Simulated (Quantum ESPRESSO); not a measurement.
V:

```
V
1.0
     2.60429    0.00000    0.00000
    -1.30215    2.25538    0.00000
     0.00000    0.00000    4.72334
V
2
Cartesian
  0.0000 1.5036 1.1808
  1.3021 0.7518 3.5425
```

This isn't the form of V at room conditions, which is bcc.

Program: Quantum ESPRESSO 7.5. Alike in all runs: task single point; level PBEsol+U; potentials or basis GBRV 1.5 PBEsol; spin collinear, antiferromagnetic start; cell as given; k mesh 12 × 12 × 6; cutoff (eV) 612; smearing fermi-dirac 0.05 eV.

**Question.** Order these runs on this cell by their pressure, lowest first.
A. U V d U = 5 eV
B. U V d U = 3 eV
C. U V d U = 6 eV
D. U V d U = 1 eV
E. U V d U = 4 eV

**Answer.** D (-6.5 GPa), B (28.7 GPa), E (40.1 GPa), A (44.6 GPa), C (47.7 GPa).

Caveats: the U is typed as a test and isn't derived for this compound; the pressure on the cell as given is tens of GPa (some runs).

Not every run made on this cell is shown here.

Time and hardware: 5 timed runs behind this (PBEsol+U single point; inputs of 2 atoms) needed 23 to 79 s of wall time each (median 25 s), on 2 MPI ranks of Intel Xeon 6975P-C (Granite Rapids). The hosts were shared with other jobs, which can slow a run.
